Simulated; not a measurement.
## WS2 under changes of volume

One of the cells (49.592 Å³/atom); the others are scaled copies at fixed shape and fractional positions:

```
CELL_PARAMETERS angstrom
3.18352 0.00000 0.00000
-1.59176 2.75701 0.00000
0.00000 0.00000 16.95058
ATOMIC_POSITIONS crystal
W 0.00000 0.00000 0.00000
S 0.33333 0.66667 0.09200
S 0.33333 0.66667 0.90800
```

```yaml
Program: an electronic-structure code
Functional: r2SCAN
Potentials_or_basis: all-electron LAPW, scalar-relativistic
Cutoff: 259 eV (chosen from the basis error)
Basis_error_allowed: 0.002 eV/atom
k_mesh: 10 × 10 × 2
Occupations: fermi-dirac, width 0.05 eV
Spin: no spin polarisation
```

| volume (Å³/atom) | energy over the lowest point (meV/atom) | gap on the mesh (eV) | largest force (eV/Å) |
| --- | --- | --- | --- |
| 46.616 | 35.25 | 2.29 | 1.209 |
| 47.608 | 14.71 | 2.22 | 0.766 |
| 48.600 | ? | ? | ? |
| 49.592 | 0.00 | 2.09 | 0.021 |
| 50.583 | 4.08 | 2.03 | 0.372 |
| 51.575 | 14.77 | 1.97 | 0.696 |
| 52.567 | 31.35 | 1.92 | 0.996 |

Problem. What does the run at 48.600 Å³/atom give?

Solution. Energy over the lowest point 3.26 meV/atom; gap on the mesh 2.16 eV; largest force 0.357 eV/Å.

Worked out: A Birch-Murnaghan fit of order 3 (a polynomial in V^(-2/3)) to the other rows has its minimum at 49.52 Å³/atom with B0 = V·E''(V) = 60 GPa and B' = 4.4 at fixed shape and positions, which overstates the stiffness. It gives 3.27 meV/atom at 48.600 Å³/atom, against the run's 3.26. A straight line through the other rows of the gap, of slope -3.1 eV per unit of ln V, gives 2.16 eV, against the run's 2.16.

Energies are extrapolated to zero smearing.

Caveats: spin-orbit coupling is left out, which moves the levels of the heavy elements.

A mesh can miss the band edges.

The runs don't all hold the same shells in valence.

Cost: 7 timed runs behind this (r2SCAN single point; inputs of 3 atoms) took 35 to 39 s of wall time each (median 38 s), on 2 threads of Arm Neoverse V1. Launch command: `dft run input.yaml --threads 2 --pin off --max-ram 8192MiB --backend cpu --events-out ev --progress --plain --runs-dir out`. The hosts were shared with other jobs. The program was a development build.
